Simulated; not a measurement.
# FeGe (P6/mmm): a series of runs

One crystal, FeGe, is run at these levels: PBEsol; tasks: relaxation of cell and atoms.

All numbers are computed with an electronic-structure code; they aren't measurements. Logs are shortened: lines on timing, memory, paths and dates and some standing lists are left out, and cuts for length are marked.

## (1) Starting point

Symmetry: P6/mmm, No. 191, hexagonal system. The conventional cell has a = 4.998 Å, b = 4.998 Å, c = 4.116 Å, α = 90.00°, β = 90.00°, γ = 120.00°. Ge (site symmetry -6m2) is surrounded by 6 Fe at 2.51 Å and 3 Ge at 2.89 Å. Ge (site symmetry 6/mmm) is surrounded by 6 Fe at 2.50 Å. Fe (site symmetry mmm) has 6 Ge at 2.50 to 2.51 Å and 4 Fe at 2.50 Å as nearest neighbours.

The cell is a database's computed one.

## (2) Relaxation of cell and atoms, PBEsol, collinear spin, ferromagnetic start, target pressure 20 GPa, at which the enthalpy is minimised

input.yaml reads:

```yaml
crystal:
  lattice:
    - [4.9976023358, 0.0, 0.0]
    - [-2.4988011679, 4.3280505808, 0.0]
    - [0.0, 0.0, 4.11576135]
  atoms:
    - { symbol: Ge, position: [0.6666666667, 0.3333333333, 0.5] }
    - { symbol: Ge, position: [0.3333333333, 0.6666666667, 0.5] }
    - { symbol: Ge, position: [0.0, 0.0, 0.0] }
    - { symbol: Fe, position: [0.0, 0.5, 0.0], spin: 3.0 }
    - { symbol: Fe, position: [0.5, 0.5, 0.0], spin: 3.0 }
    - { symbol: Fe, position: [0.5, 0.0, 0.0], spin: 3.0 }
hamiltonian:
  xc: pbesol
  pseudopotentials: { kind: paw }
magnetization:
  spin_polarized: true
kpoints:
  mp_grid: { grid: [6, 6, 7] }
scf:
  occupations: { method: fermi_dirac, width: 0.05 }
output:
  forces: true
  stress: true
  eigenvalues: true
relax:
  f_tol: 0.01
  max_steps: 40
  cell: { stress_tol: 0.05, p_target: 20.0 }
```

Potentials or basis: built-in PAW.

Command:

```console
dft run input.yaml --threads 2 --pin off --max-ram 5632MiB --backend cpu --events-out ev --progress --plain --runs-dir out
```

Log:

```text
Warning: RAYON_NUM_THREADS=2 ignored (pool sized by the plan → 2); use --threads N
Engine: dft, x86_64-unknown-linux-gnu
Pseudopotentials: kind: paw
Pseudopotential: Ge, paw, valence charge 14, recommended cutoff 420 eV (normal), Ge.paw
Pseudopotential: Fe, paw, valence charge 16, recommended cutoff 420 eV (normal), Fe.paw
Functional definition: PBEsol
  exchange = pbesol_x
  correlation = pbesol_c
Crystal: 6 atoms, lattice volume = 89.023 Å³
Basis set: ecut = 420 eV, 1699 PW (Γ), exchange–correlation on 72×72×60 points (8 copies of the dense FFT grid, shifted against one another)
Bands: 60, of which v1, the nominal top of the filled ones, is band 45 counted from 1 (44 counted from 0)
Symmetry: 24 space group operations
Space group: P6/mmm (ITA 191), of the structure as read, at distance tolerance 4.5e-5 Å
Magnetic group: BNS 191.233 (UNI 1463), of the structure as read, at distance tolerance 4.5e-5 Å
k-points: 28 of 252
Non-local potential: Ge, projectors of the file, l = 0: 2, l = 1: 2, l = 2: 3, l = 3: 1
Non-local potential: Fe, projectors of the file, l = 0: 3, l = 1: 2, l = 2: 3, l = 3: 1
PAW form: soft (Blöchl's): semilocal exchange-correlation on the pseudo side does not see the compensation charge
PAW frozen core: Ge, regenerated for the run's functional, and the local potential with it (the file was generated under x = pbe(κ = 0.804, μ = 0.2195149727645171), c = pbe(β = 0.06672455060314922))
PAW frozen core: Fe, regenerated for the run's functional, and the local potential with it (the file was generated under x = pbe(κ = 0.804, μ = 0.2195149727645171), c = pbe(β = 0.06672455060314922))
PAW one-centre angular grid: Ge, 590 points (default); XC on 64 Gauss nodes
PAW one-centre angular grid: Fe, 590 points (default); XC on 64 Gauss nodes
Initial density: superposition of atomic densities (chi_scale 0.1, normalization cell)
Starting moments: Σ|m| = 9 μB on 3 of 6 sites
Initial wavefunctions: pseudopotential atomic-orbital guess
Functional: x = pbesol(κ = 0.804, μ = 0.12345679012345678), c = pbesol(β = 0.046)
SCF iter   1: F=—  HF=-26105.443383 eV  |F-HF|=—  |Δ(HF+E_count)|=         —  Δρ=3.93e-2 (↑3.93e-2 ↓3.35e-2)  dr2=3.14e0  dr2_m=2.90e-1  M=7.137 μB ∫|m|=7.941 μB  β_m=0.30  ethr=3.10e-3  ⟨swp⟩=6.0  Hψ=11407  notcnv=0  defer=3
Mixer restart at iter 1: flushing history
preconditioner: auto → Kerker (q_TF=auto, 2.733 Å⁻¹)  [metal: Δε(μ)=0.010 eV  Ē_g=17.498 eV  σ=0.050 eV  W_gap=0.05  n_scr=26 (ndim 8)  ℏωp=32.0 eV  f_vac=0.002  D(μ)=4.22/eV (n_scr^D=32)]
spin=Collinear: Kerker preconditioning applied to the charge; magnetization (m = ρ↑ − ρ↓) channel mixes plain (no charge-response kernel on spin).
SCF iter   2: F=—  HF=-26105.488617 eV  |F-HF|=—  |Δ(HF+E_count)|=   4.52e-2  Δρ=2.75e-2 (↑2.12e-2 ↓2.75e-2)  dr2=2.35e0  dr2_m=2.33e-1  M=6.847 μB ∫|m|=7.733 μB  β_m=0.49  ethr=3.10e-3  ⟨swp⟩=2.0  Hψ=4369  notcnv=0  defer=262
SCF iter   3: F=—  HF=-26106.928100 eV  |F-HF|=—  |Δ(HF+E_count)|=    1.44e0  Δρ=2.89e-2 (↑1.60e-2 ↓2.89e-2)  dr2=2.22e0  dr2_m=2.67e-1  M=6.364 μB ∫|m|=7.364 μB  β_m=0.25  ethr=2.61e-3  ⟨swp⟩=2.0  Hψ=3866  notcnv=0  defer=279
SCF iter   4: F=—  HF=-26107.579078 eV  |F-HF|=—  |Δ(HF+E_count)|=   6.51e-1  Δρ=2.14e-2 (↑1.77e-2 ↓2.14e-2)  dr2=1.27e0  dr2_m=2.16e-1  M=6.015 μB ∫|m|=7.027 μB  β_m=0.20  ethr=2.46e-3  ⟨swp⟩=2.0  Hψ=4381  notcnv=0  defer=261
SCF iter   5: F=—  HF=-26107.836048 eV  |F-HF|=—  |Δ(HF+E_count)|=   2.57e-1  Δρ=1.86e-2 (↑1.86e-2 ↓1.17e-2)  dr2=5.64e-1  dr2_m=9.88e-2  M=5.756 μB ∫|m|=6.675 μB  β_m=0.72  ethr=1.41e-3  ⟨swp⟩=2.0  Hψ=4090  notcnv=0  defer=260
SCF iter   6: F=—  HF=-26107.949828 eV  |F-HF|=—  |Δ(HF+E_count)|=   1.14e-1  Δρ=1.19e-2 (↑1.19e-2 ↓4.59e-3)  dr2=8.04e-2  dr2_m=4.44e-2  M=4.789 μB ∫|m|=5.598 μB  β_m=0.86  ethr=6.27e-4  ⟨swp⟩=2.9  Hψ=5590  notcnv=0  defer=269
SCF iter   7: F=—  HF=-26108.030026 eV  |F-HF|=—  |Δ(HF+E_count)|=         —  Δρ=1.88e-2 (↑1.88e-2 ↓1.04e-2)  dr2=6.91e-2  dr2_m=1.69e-1  M=4.356 μB ∫|m|=5.069 μB  β_m=0.86  ethr=8.94e-5  ⟨swp⟩=1.5  Hψ=3893  notcnv=0  defer=269
Mixer restart at iter 7: flushing history
SCF iter   8: F=—  HF=-26108.021552 eV  |F-HF|=—  |Δ(HF+E_count)|=   8.47e-3  Δρ=9.21e-3 (↑2.78e-3 ↓9.21e-3)  dr2=6.92e-2  dr2_m=1.10e-2  M=4.304 μB ∫|m|=4.987 μB  β_m=0.89  ethr=7.68e-5  ⟨swp⟩=2.4  Hψ=6516  notcnv=0  defer=269
SCF iter   9: F=—  HF=-26108.036562 eV  |F-HF|=—  |Δ(HF+E_count)|=   1.50e-2  Δρ=9.18e-3 (↑9.18e-3 ↓3.29e-3)  dr2=8.57e-2  dr2_m=7.54e-3  M=4.263 μB ∫|m|=4.915 μB  β_m=0.72  ethr=7.68e-5  ⟨swp⟩=2.8  Hψ=7108  notcnv=0  defer=267
SCF iter  10: F=—  HF=-26108.008584 eV  |F-HF|=—  |Δ(HF+E_count)|=   2.80e-2  Δρ=8.75e-4 (↑6.56e-4 ↓8.75e-4)  dr2=2.88e-3  dr2_m=3.04e-5  M=4.257 μB ∫|m|=4.908 μB  β_m=0.85  ethr=7.68e-5  ⟨swp⟩=2.2  Hψ=6314  notcnv=0  defer=267
[... 98 lines left out ...]
SCF converged after 12 iterations
Magnetization: 3.2148 μB (46.6074 up, 43.3926 down)
Absolute magnetization: 3.6503 μB (∫|ρ↑−ρ↓|, with the PAW one-centre terms)
Spin contamination: 0.0606 ħ² per cell (⟨S²⟩ above its minimum at these occupations)
Per-site moments (μB) at R_I (Å): [(-0.0317440677834173, 0.969842894126576), (-0.031744067783417075, 0.9698428941265758), (-0.04138446142410411, 0.9837351994661347), (1.1134920467601086, 0.969842894126576), (1.1134920467601082, 0.9698428941265762), (1.1134920467601106, 0.9698428941265758)]
Free energy (F): -26107.787324 eV
Harris-Foulkes:  -26107.787324 eV  (|F-HF|=3.64e-11)
Internal energy: -26107.749014 eV  (E = F + TS)
E sigma→0 (E₀):  -26107.768169 eV
Entropy (-TS):   -0.038311 eV (-6.385 meV/atom)
Fermi energy:    17.362917 eV
--- Per-component energies (eV) ---
  E_band       = -802.011498
  E_kinetic    = 1423.721902
  E_local      = -13371.557732  (includes V_loc(G=0)·N_el)
  E_nonlocal   = 1914.665913
  E_hartree    = 5864.665658
  E_xc         = -589.682288
  E_vxc        = -666.370608  (∫ρ·V_xc dr)
  E_paw        = -9941.784604  (= ΣΔE_a)
  E_vpaw       = -1831.805302  (= ΣTr[D̂ρ^β])
  E_aug_tail   = 0.003681  (compensation charges beyond the density's cutoff)
  E_ewald      = -11411.072958
  E_core_change = 3.291414  (= ΣΔE_core)
  E_smearing   = -0.038311  (= −TS)
  E_closure    = -0.000000  (closes the sum)
  Σ components = -26107.787324   (vs F -26107.787324, Δ=0.00e0)
--- Forces (eV/Å), atoms counted from 1 ---
  atom   1  Ge    -0.00000000     0.00000000     0.00000000
  atom   2  Ge    -0.00000000    -0.00000000     0.00000000
  atom   3  Ge     0.00000000     0.00000000     0.00000000
  atom   4  Fe    -0.00000000    -0.00000000     0.00000000
  atom   5  Fe    -0.00000000     0.00000000     0.00000000
  atom   6  Fe     0.00000000     0.00000000     0.00000000
  max |Σ_I F_I| component: 5.55e-17 eV/Å
--- Stress (GPa, compression-positive) ---
       20.010325       0.000000       0.000000
        0.000000      20.010325      -0.000000
        0.000000      -0.000000      19.986693
  P = ⅓ Tr σ = 20.0024 GPa (200.024 kbar)
--- Band table (eV; the first three rows and the last of 56) ---
  k-point 0 ↑: bands = ["-70.0810", "-70.0020", "-70.0020", "-36.6634", "-36.4211", "-36.4211", "-36.2371", "-36.1679", "-36.1679", "-36.1417", "-36.1104", "-36.1104", "-7.5670", "-7.4855", "-7.4855", "-7.4011", "-7.4011", "-7.3798", "-7.3798", "-7.3380", "-7.3360", "-7.3360", "-7.3331", "-7.3331", "-7.2969", "-7.2969", "-7.2487", "3.7941", "8.4010", "10.7511", "11.8205", "11.9488", "11.9488", "12.4246", "13.9050", "13.9050", "13.9411", "13.9411", "14.0925", "14.4282", "14.4282", "16.1160", "16.1160", "16.3627", "16.4325", "16.4325", "17.8347", "18.1091", "19.3406", "19.3406", "20.7128", "21.3646", "22.3382", "22.3382", "24.1995", "25.1925", "25.2350", "25.2350", "27.8051", "28.7139"]
  k-point 1 ↑: bands = ["-70.0810", "-70.0020", "-70.0020", "-36.6631", "-36.4212", "-36.4212", "-36.2380", "-36.1681", "-36.1681", "-36.1417", "-36.1104", "-36.1104", "-7.5654", "-7.4863", "-7.4863", "-7.4000", "-7.4000", "-7.3831", "-7.3831", "-7.3354", "-7.3354", "-7.3339", "-7.3338", "-7.3338", "-7.2954", "-7.2954", "-7.2499", "4.0064", "8.3227", "10.2463", "11.8455", "12.1800", "12.1800", "12.5559", "13.7077", "13.7077", "13.9566", "13.9566", "14.1111", "14.6847", "14.6847", "16.1177", "16.1177", "16.3492", "16.4080", "16.4080", "17.7693", "18.1092", "18.8711", "18.8711", "20.1316", "22.0484", "22.0484", "22.3155", "22.4155", "24.5418", "24.5418", "27.2927", "28.6975", "28.6975"]
  k-point 2 ↑: bands = ["-70.0809", "-70.0019", "-70.0019", "-36.6625", "-36.4212", "-36.4212", "-36.2398", "-36.1686", "-36.1686", "-36.1417", "-36.1104", "-36.1104", "-7.5618", "-7.4883", "-7.4883", "-7.3975", "-7.3975", "-7.3904", "-7.3904", "-7.3355", "-7.3355", "-7.3340", "-7.3340", "-7.3249", "-7.2921", "-7.2921", "-7.2526", "4.6236", "7.8866", "9.6762", "10.9411", "12.8142", "12.8142", "13.4546", "13.4546", "13.7736", "14.0252", "14.0252", "14.1588", "15.0896", "15.0896", "16.1178", "16.1178", "16.3190", "16.3554", "16.3554", "17.3390", "17.6481", "17.6481", "18.1096", "19.4338", "20.2981", "21.4106", "21.4106", "23.8012", "23.8012", "24.8595", "29.2745", "29.2745", "29.9195"]
  k-point 27 ↓: bands = ["-68.7626", "-68.7626", "-68.7217", "-35.1629", "-35.1629", "-35.0785", "-35.0311", "-35.0311", "-34.9931", "-34.9446", "-34.9446", "-34.8864", "-7.5587", "-7.4963", "-7.4963", "-7.4560", "-7.3941", "-7.3941", "-7.3810", "-7.3810", "-7.3682", "-7.3294", "-7.3294", "-7.2938", "-7.2902", "-7.2765", "-7.2765", "7.4339", "7.4339", "8.0923", "11.0555", "11.0777", "11.0777", "13.8037", "13.8037", "14.5794", "14.5794", "14.8720", "15.8117", "15.8117", "16.2269", "16.6470", "16.6470", "16.7533", "17.2428", "17.2428", "17.3926", "18.1577", "18.8056", "21.1604", "21.1604", "22.4487", "22.4487", "23.5665", "25.1254", "27.9848", "27.9848", "28.0288", "28.6607", "28.6607"]
--- Relaxed structure (5 steps of the walk, 5 accepted, 1 SCFs on fresh bases) ---
  F+E_penalty+E_count = -26107.78732431 eV   max|allowed force component| = 1.850e-17 eV/Å   (the final SCF, on the basis selected at the relaxed cell)
  cell:  # Å, volume = 75.0940 Å³
    - [4.769625209532776, 0.0, 0.0]
    - [-2.384812604766388, 4.13061659798606, 0.0]
    - [0.0, 0.0, 3.8115904242968375]
  atoms:
    - { symbol: Ge, position: [0.6666666666666667, 0.33333333333333337, 0.5] }
    - { symbol: Ge, position: [0.33333333333333337, 0.6666666666666669, 0.5] }
    - { symbol: Ge, position: [-4.0106932882869106e-36, -3.377967701546348e-35, 0.0] }
    - { symbol: Fe, position: [5.551115123125783e-17, 0.5000000000000001, 0.0] }
    - { symbol: Fe, position: [0.5, 0.5000000000000001, 0.0] }
    - { symbol: Fe, position: [0.5, 3.331614799981389e-35, 0.0] }
```

Run time: 1.9 min. Hardware: 2 threads of AMD EPYC (Zen 3), shared host; peak memory 0.61 GiB.

Results:

| Quantity | Value |
| --- | --- |
| Free energy | -26107.7873 eV |
| Relaxed volume | 12.52 Å³/atom |
| Relaxed cell | a = 4.770 Å, b = 4.770 Å, c = 3.812 Å, α = 90.00°, β = 90.00°, γ = 120.00° |
| Space group after relaxing (to 0.05 Å) | P6/mmm (No. 191) |
| Energy change on relaxing (the enthalpy is what falls) | +36.9 meV/atom |
| Ionic steps | 6 |
| Pressure after relaxing | 20.0 GPa |
| Band gap on the k mesh | none (metal or under the smearing width) |
| Net moment | 3.21 μB per cell |
| Absolute moment | 3.65 μB per cell |
| Site moments | Ge -0.03, -0.04; Fe +1.11 μB |

Step by step:
```csv
step,energy change (eV),largest force (eV/Å),volume (Å³)
1,0.0000,0.0000,89.02
2,-0.0095,0.0000,77.46
3,0.2976,0.0000,74.49
4,0.2258,0.0000,75.01
5,0.2157,0.0000,75.09
6,0.2211,0.0000,75.09
```

Final structure:
```
CELL_PARAMETERS angstrom
4.76963 0.00000 0.00000
-2.38481 4.13062 0.00000
0.00000 0.00000 3.81159
ATOMIC_POSITIONS crystal
Ge 0.66667 0.33333 0.50000
Ge 0.33333 0.66667 0.50000
Ge 0.00000 0.00000 0.00000
Fe 0.00000 0.50000 0.00000
Fe 0.50000 0.50000 0.00000
Fe 0.50000 0.00000 0.00000
```

Levels at points of the mesh, in eV from the Fermi level:
Spin up:
```
            k point  band 44  band 45  band 46  band 47  band 48  band 49
 (0.00, 0.00, 0.00)    -1.00    -0.93    -0.93     0.47     0.75     1.98
(0.00, -0.50, 0.00)    -1.08    -0.95     0.99     1.08     1.60     2.04
```
Spin down:
| k point | band 39 | band 40 | band 41 | band 42 | band 43 | band 44 | band 45 | band 46 | band 47 | band 48 |
| --- | --- | --- | --- | --- | --- | --- | --- | --- | --- | --- |
| (0.00, 0.00, 0.00) | -2.80 | -1.93 | -1.93 | 0.16 | 0.16 | 0.27 | 0.35 | 0.35 | 1.36 | 1.60 |
| (0.00, -0.50, 0.00) | -2.39 | -1.96 | -1.14 | -0.72 | -0.48 | 0.15 | 0.33 | 1.77 | 1.89 | 1.94 |

Caveat: the volume moved by over 15 %; the plane-wave basis is chosen anew once the cell has moved, so the energies of steps on either side of that aren't comparable; the PAW data sets come from PBE, with cores solved anew for the run's functional, which leaves a small shift of forces and pressure.

## (3) Relaxation of cell and atoms, PBEsol, collinear spin, ferromagnetic start, target pressure 30 GPa, at which the enthalpy is minimised

input.yaml: that of step 2 with these lines changed.

```diff
@@ -28,2 +28,2 @@
   max_steps: 40
-  cell: { stress_tol: 0.05, p_target: 20.0 }
+  cell: { stress_tol: 0.05, p_target: 30.0 }
```

Potentials or basis: built-in PAW.

Command:

```console
dft run input.yaml --threads 2 --pin off --max-ram 5632MiB --backend cpu --events-out ev --progress --plain --runs-dir out
```

Run time: 1.9 min. Hardware: 2 threads of AMD EPYC (Zen 3), shared host; peak memory 0.61 GiB.

It converged, with:

* Free energy: -26107.3828 eV
* Relaxed volume: 12.08 Å³/atom
* Relaxed cell: a = 4.719 Å, b = 4.719 Å, c = 3.759 Å, α = 90.00°, β = 90.00°, γ = 120.00°
* Space group after relaxing (to 0.05 Å): P6/mmm (No. 191)
* Energy change on relaxing (the enthalpy is what falls): +104.3 meV/atom
* Ionic steps: 6
* Pressure after relaxing: 30.0 GPa
* Band gap on the k mesh: none (metal or under the smearing width)
* Net moment: 3.14 μB per cell
* Absolute moment: 3.52 μB per cell
* Site moments: Ge -0.03, -0.04; Fe +1.08 μB

The path:
```
step  energy change (eV)  largest force (eV/Å)  volume (Å³)
   1              0.0000                0.0000        89.02
   2              0.0162                0.0000        77.19
   3              0.9737                0.0000        70.80
   4              0.5889                0.0000        72.65
   5              0.6190                0.0000        72.49
   6              0.6256                0.0000        72.49
```

Final structure:
```cif
data_structure
_symmetry_space_group_name_H-M 'P 1'
_symmetry_Int_Tables_number 1
_cell_length_a 4.7186
_cell_length_b 4.7186
_cell_length_c 3.7592
_cell_angle_alpha 90.000
_cell_angle_beta 90.000
_cell_angle_gamma 120.000
_cell_volume 72.49
loop_
_atom_site_label
_atom_site_type_symbol
_atom_site_fract_x
_atom_site_fract_y
_atom_site_fract_z
_atom_site_occupancy
Ge1 Ge 0.66667 0.33333 0.50000 1
Ge2 Ge 0.33333 0.66667 0.50000 1
Ge3 Ge 0.00000 0.00000 0.00000 1
Fe1 Fe 0.00000 0.50000 0.00000 1
Fe2 Fe 0.50000 0.50000 0.00000 1
Fe3 Fe 0.50000 0.00000 0.00000 1
```

Levels at points of the mesh, in eV from the Fermi level:
Spin up:
```tsv
k point	band 43	band 44	band 45	band 46	band 47	band 48	band 49	band 50
(0.00, 0.00, 0.00)	-1.22	-0.97	-0.89	-0.89	0.62	0.85	2.13	2.13
(0.00, -0.50, 0.00)	-1.61	-1.06	-0.91	1.09	1.21	1.76	2.17	3.31
```
Spin down:
| k point | band 41 | band 42 | band 43 | band 44 | band 45 | band 46 |
| --- | --- | --- | --- | --- | --- | --- |
| (0.00, 0.00, 0.00) | -2.04 | 0.16 | 0.16 | 0.26 | 0.34 | 0.34 |
| (0.00, -0.50, 0.00) | -1.21 | -0.77 | -0.51 | 0.15 | 0.33 | 1.86 |

Caveat: the volume moved by over 15 %; the plane-wave basis is chosen anew once the cell has moved, so the energies of steps on either side of that aren't comparable; the PAW data sets come from PBE, with cores solved anew for the run's functional, which leaves a small shift of forces and pressure.
